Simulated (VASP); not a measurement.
# InP (F-43m) in VASP: a series of runs

InP is run at these levels: PBE; tasks: relaxation of cell and atoms, single point.

Program: VASP 6.6.1. These are calculated values, not measurements. Logs are shortened: lines on timing, memory, paths and dates and some standing lists are left out, and cuts for length are marked.

**Experimental background.**

A printed reference work, data compilation reports, for a bulk crystal of InP at 1.6 K: band gap 1.4236 eV (direct).

The runs below are set against these values where they give the same quantity.

## (1) The cell of the first run

Symmetry: F-43m, No. 216, cubic system. Conventional cell: a = 5.959 Å, b = 5.959 Å, c = 5.959 Å, α = 90.00°, β = 90.00°, γ = 90.00°. Within 3.4 Å of In (site symmetry -43m) lie 4 P at 2.58 Å. Within 3.4 Å of P (site symmetry -43m) lie 4 In at 2.58 Å.

## (2) Relaxation of cell and atoms, PBE, target pressure 9 GPa, at which the enthalpy is minimised

File INCAR:

```
  PREC = Accurate
  ENCUT = 600
  EDIFF = 1E-6
  ISMEAR = 0
  SIGMA = 0.01
  LREAL = F
  LASPH = T
  NELM = 60
  ALGO = Normal
  ISIF = 3
  LWAVE = F
  LCHARG = F
  GGA = PE
  IBRION = 2
  NSW = 80
  EDIFFG = -0.001
  PSTRESS = 90.0
```

File KPOINTS:

```
Automatic mesh
0
Gamma
  10 10 10
```

File POSCAR:

```
InP
1.0
    0.0000000000      2.9796445879      2.9796445879
    2.9796445879      0.0000000000      2.9796445879
    2.9796445879      2.9796445879      0.0000000000
In P
1 1
Direct
    0.0000000000      0.0000000000      0.0000000000
    0.7500000000      0.7500000000      0.7500000000
```

Potentials or basis: VASP PAW PBE potentials, release 64 (In_d, P).

Launch:

```
$ cat potpaw_PBE.64/In_d/POTCAR potpaw_PBE.64/P/POTCAR > POTCAR
$ mpirun -np 1 vasp_std > vasp.out
```

OUTCAR:

```text
PREC = Accurate
   ENCUT = 600
   EDIFF = 1E-6
   ISMEAR = 0
   LREAL = F
   LASPH = T
   NELM = 60
   ISIF = 3
   GGA = PE
   IBRION = 2
   NSW = 80
   EDIFFG = -0.001
   PSTRESS = 90.0

 ion  position               nearest neighbor table
   1  0.000  0.000  0.000-   2 2.58   2 2.58   2 2.58   2 2.58
   2  0.750  0.750  0.750-   1 2.58   1 2.58   1 2.58   1 2.58

  LATTYP: Found a face centered cubic cell.
 ALAT       =     5.9592891758

  Lattice vectors:

 A1 = (   0.0000000000,   2.9796445879,   2.9796445879)
 A2 = (   2.9796445879,   0.0000000000,   2.9796445879)
 A3 = (   2.9796445879,   2.9796445879,   0.0000000000)

Analysis of symmetry for initial positions (statically):
=====================================================================
 Subroutine PRICEL returns:
 Original cell was already a primitive cell.

 Routine SETGRP: Setting up the symmetry group for a
 face centered cubic supercell.

 Subroutine GETGRP returns: Found 24 space group operations
 (whereof 24 operations were pure point group operations)
 out of a pool of 48 trial point group operations.

The static configuration has the point symmetry T_d .

Analysis of symmetry for dynamics (positions and initial velocities):
=====================================================================
 Subroutine PRICEL returns:
 Original cell was already a primitive cell.

 Routine SETGRP: Setting up the symmetry group for a
 face centered cubic supercell.

 Subroutine GETGRP returns: Found 24 space group operations
 (whereof 24 operations were pure point group operations)
 out of a pool of 48 trial point group operations.

The dynamic configuration has the point symmetry T_d .

 Subroutine INISYM returns: Found 24 space group operations
 (whereof 24 operations are pure point group operations),
 and found     1 'primitive' translations

----------------------------------------------------------------------------------------

                                     Primitive cell

  volume of cell :      52.9082

  direct lattice vectors                    reciprocal lattice vectors
     0.000000000  2.979644588  2.979644588    -0.167805248  0.167805248  0.167805248
     2.979644588  0.000000000  2.979644588     0.167805248 -0.167805248  0.167805248
     2.979644588  2.979644588  0.000000000     0.167805248  0.167805248 -0.167805248

  length of vectors
     4.213853787  4.213853787  4.213853787     0.290647216  0.290647216  0.290647216

  position of ions in fractional coordinates (direct lattice)
[... 91 lines left out ...]
   NUPDOWN=      -1.0000    fix difference up-down
   EMIN   =  10.00;   EMAX   =-10.00  energy-range for DOS
   EFERMI =   0.00;   METHOD = LEGACY
   ISMEAR =     0;   SIGMA  =   0.01  broadening in eV -4-tet -1-fermi 0-gaus
   EFERMI_NEDOS =   21; number of points for ismear=-14 and -15
   IALGO  =     38    algorithm
   IMIX   =      4    mixing-type and parameters
     AMIX     =   0.40;   BMIX     =  1.00
     AMIX_MAG =   1.60;   BMIX_MAG =  1.00
  volume/ion in A,a.u.               =      26.45       178.52
  Fermi-wavevector in a.u.,A,eV,Ry     =   1.142855  2.159683 17.770814  1.306118
  Thomas-Fermi vector in A             =   2.279552
   LORBIT       =      0    0 simple, 1 ext, 2 COOP (PROOUT), +10 PAW based schemes
   GGA     = PE    functional components
   LHFCALC =     F    Hartree Fock is set to
   AEXX    =    0.0000 exact exchange contribution
   IVDW    =     0    specifies the selected vdW correction
   LEPSILON=     F    determine dielectric tensor
   LRPA    =     F    only Hartree local field effects (RPA)
 conjugate gradient relaxation of ions
 non-spin polarized calculation
 Gauss-broadening in eV      SIGMA  =   0.01
  energy-cutoff  :      600.00
  volume of cell :       52.91
 maximum number of plane-waves:      1807
 NGX is ok and might be reduce to    36
   NGX = 17   NGY = 17   NGZ = 17

--------------------------------------- Ionic step        1  -------------------------------------------

 number of electron      17.9999999 magnetization

 Free energy of the ion-electron system (eV)
  ---------------------------------------------------
  ext. energy  EPLUGINS =         0.00000000
  ---------------------------------------------------
  free energy    TOTEN  =        -8.40809764 eV

  energy without entropy =       -8.40809764  energy(sigma->0) =       -8.40809764

------------------------ aborting loop because EDIFF is reached ----------------------------------------

  FORCE on cell =-STRESS in cart. coord.  units (eV):
  Direction    XX          YY          ZZ          XY          YZ          ZX
  --------------------------------------------------------------------------------------
  -------------------------------------------------------------------------------------
  Total       -0.0066270     -0.0066270     -0.0066270      0.0000000      0.0000000     -0.0000000
  in kB       -0.2006797     -0.2006797     -0.2006797      0.0000000      0.0000000     -0.0000000
  external PRESSURE =     -90.2006797 kB  Pullay stress =      90.0000000 kB
[... 25 lines left out ...]
--------------------------------------- Ionic step        2  -------------------------------------------

 number of electron      18.0000003 magnetization

 E-fermi :   7.4344     XC(G=0): -10.0778

 val. band max:        7.3060082331   @ k =   0.0000   0.0000   0.0000
 cond. band min:       8.7168377805   @ k =   0.5000   0.5000   0.0000
 fundamental gap:      1.4108295474
 Fermi energy:         7.4343805102

 k-point     1 :       0.0000    0.0000    0.0000
  band No.  band energies     occupation
      1      -7.3801      2.00000
      2      -7.3801      2.00000
      3      -7.3801      2.00000
      4      -7.1182      2.00000
      5      -7.1182      2.00000
      6      -5.5636      2.00000
      7       7.3060      2.00000
      8       7.3060      2.00000
      9       7.3060      2.00000
     10       8.9338      0.00000
     11      11.3211      0.00000
     12      11.3211      0.00000
     13      11.3211      0.00000
[... 481 lines left out ...]
--------------------------------------- Ionic step        5  -------------------------------------------

 number of electron      18.0000002 magnetization

 Free energy of the ion-electron system (eV)
  ---------------------------------------------------
  ext. energy  EPLUGINS =         0.00000000
  ---------------------------------------------------
  free energy    TOTEN  =        -8.26237765 eV

  energy without entropy =       -8.26237765  energy(sigma->0) =       -8.26237765

 E-fermi :   6.0259     XC(G=0):  -9.5795

 val. band max:        5.9408629600   @ k =   0.0000   0.0000   0.0000
 cond. band min:       7.0107465225   @ k =   0.0000   0.0000   0.0000
 fundamental gap:      1.0698835626
 Fermi energy:         6.0258703190

 k-point     1 :       0.0000    0.0000    0.0000
  band No.  band energies     occupation
      1      -8.3971      2.00000
      2      -8.3971      2.00000
      3      -8.3971      2.00000
      4      -8.2087      2.00000
      5      -8.2087      2.00000
      6      -6.0514      2.00000
      7       5.9409      2.00000
      8       5.9409      2.00000
      9       5.9409      2.00000
     10       7.0107      0.00000
     11      10.0218      0.00000
     12      10.0218      0.00000
     13      10.0218      0.00000
[... 401 lines left out ...]
  energy  without entropy=       -8.2623776489  energy(sigma->0) =       -8.26237765

  enthalpy is  TOTEN    =        -5.6156146165 eV   P V=        2.6467630324

 reached required accuracy - stopping structural energy minimisation
```

CONTCAR:

```text
InP
   1.00000000000000
     0.0000000000000000    2.8667140777766282    2.8667140777766282
     2.8667140777766282    0.0000000000000000    2.8667140777766282
     2.8667140777766282    2.8667140777766282   -0.0000000000000000
  In              P
     1     1
Direct
     0.0000000000000000    0.0000000000000000    0.0000000000000000
     0.7500000000000000    0.7500000000000000    0.7500000000000000

  0.00000000E+00  0.00000000E+00  0.00000000E+00
  0.00000000E+00  0.00000000E+00  0.00000000E+00
```

It took 5.7 min on 1 thread of AMD EPYC 7R13, shared host; peak memory 0.2 GiB.

Results:

| Item | Value |
| --- | --- |
| Free energy | -8.2624 eV |
| Relaxed volume | 23.56 Å³/atom |
| Relaxed cell | a = 4.054 Å, b = 4.054 Å, c = 4.054 Å, α = 60.00°, β = 60.00°, γ = 60.00° |
| Space group after relaxing (to 0.05 Å) | F-43m (No. 216) |
| Energy change on relaxing (the enthalpy is what falls) | +72.9 meV/atom |
| Ionic steps | 5 |
| Pressure after relaxing | 9.0 GPa |
| Band gap on the k mesh | 1.07 eV, direct |

The path:
```
step  energy change (eV)  largest force (eV/Å)  pressure (GPa)  volume (Å³)
   1              0.0000                0.0000           -0.02        52.91
   2              0.5966                0.0000           22.16        42.30
   3              0.1402                0.0000            8.75        47.22
   4              0.1463                0.0000            9.01        47.11
   5              0.1457                0.0000            9.00        47.12
```

Final structure:
```cif
data_structure
_symmetry_space_group_name_H-M 'P 1'
_symmetry_Int_Tables_number 1
_cell_length_a 4.0541
_cell_length_b 4.0541
_cell_length_c 4.0541
_cell_angle_alpha 60.000
_cell_angle_beta 60.000
_cell_angle_gamma 60.000
_cell_volume 47.12
loop_
_atom_site_label
_atom_site_type_symbol
_atom_site_fract_x
_atom_site_fract_y
_atom_site_fract_z
_atom_site_occupancy
In1 In 0.00000 0.00000 0.00000 1
P1 P 0.75000 0.75000 0.75000 1
```

Levels at points of the mesh, in eV from the valence-band top:
```tsv
k point	band 5	band 6	band 7	band 8	band 9	band 10	band 11	band 12	band 13
(0.00, 0.00, 0.00)	-14.15	-11.99	0.00	0.00	0.00	1.07	4.08	4.08	4.08
(0.50, 0.00, 0.00)	-14.13	-10.04	-6.10	-1.07	-1.07	1.66	4.81	4.81	7.22
(0.50, 0.50, 0.00)	-14.11	-9.31	-6.05	-2.55	-2.55	1.64	2.25	9.64	10.04
```

Caveat: the cell is relaxed towards a set pressure, so the enthalpy falls and the energy may rise; spin-orbit coupling is left out, which moves the levels of the heavy elements.

(Continued in part 2 of 2.)
